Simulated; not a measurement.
Input and command of a calculation (plane waves; scalar-relativistic PAW potentials unless the input names others):

```yaml
crystal:
  lattice:
    - [-2.4425134736, 2.4425134736, 1.3691433516]
    - [2.4425134736, -2.4425134736, 1.3691433516]
    - [2.4425134736, 2.4425134736, -1.3691433516]
  atoms:
    - { symbol: Si, position: [0.25, 0.75, 0.5] }
    - { symbol: Si, position: [0.5, 0.5, 0.0] }
basis:
  ecutwfc: 420
kpoints:
  Mp_grid: { grid: [20, 20, 20] }
hamiltonian:
  xc: pbe
scf:
  occupations: { method: gaussian, width: 0.15 }
  max_iter: 75
output:
  forces: true
  eigenvalues: true
  stress: true
```

```bash
dft run input.yaml --threads 1 --pin off --max-ram 2560MiB --backend cpu --events-out ev --progress --plain --runs-dir out
```

**Question.** Will this input run?

**Answer.** The program refuses it, because of a misspelt key (the key kpoints.mp_grid typed as Mp_grid). With the key spelt rightly it is accepted.

Abridged log:
```
Error: YAML parse error: error: line 12 column 3: unknown field `Mp_grid`, expected one of mp_grid, list, band_path, initial_grid, further_shifts
  --> <input>:12:3
   |
10 |   ecutwfc: 420
11 | kpoints:
12 |   Mp_grid: { grid: [20, 20, 20] }
   |   ^ unknown field `Mp_grid`, expected one of mp_grid, list, band_path, initial_grid, further_shifts
13 | hamiltonian:
14 |   xc: pbe
   |
```